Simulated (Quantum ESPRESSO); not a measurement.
CaS (Oldhamite) in Quantum ESPRESSO: the effect of functional

The system is CaS (Oldhamite).

```
Ca S
1.0
     0.00000    2.84300    2.84300
     2.84300    0.00000    2.84300
     2.84300    2.84300    0.00000
Ca S
1 1
Direct
  0.00000 0.00000 0.00000
  0.50000 0.50000 0.50000
```

Alike in all runs:

| Quantity | Value |
| --- | --- |
| Program | Quantum ESPRESSO 7.5 |
| Task | dielectric tensor |
| Cutoff | 612 eV |
| Density cutoff | 4898 eV |
| k mesh | 6 × 6 × 6, shifted |
| Occupations | fermi-dirac, width 0.05 eV |
| Spin | no spin polarisation |

```csv
functional,potentials or basis,pressure (GPa),dielectric constant (mean)
LDA,GBRV 1.5 LDA,-3.9,5.22
PBE,GBRV 1.5 PBE,0.7,5.01
PBEsol,GBRV 1.5 PBEsol,-1.7,5.13
WC,GBRV 1.5 PBE,-1.6,5.13
BLYP,GBRV 1.5 PBE,?,?
AM05,GBRV 1.5 PBE,-0.9,5.10
```

Task: What does the run with functional BLYP give?

Result: Pressure 3.1 GPa; dielectric constant 4.91 mean.

Caveats: the potentials were made for another functional, which shifts forces and pressure (some runs); the cell is more than 3 GPa from zero pressure, which shifts response properties (some runs).

Cost: 6 timed runs behind this (inputs of 2 atoms) took 79 to 95 s of wall time each (median 85 s), on one thread of Intel Xeon 6975P-C (Granite Rapids). The hosts were shared, so the times are rough.
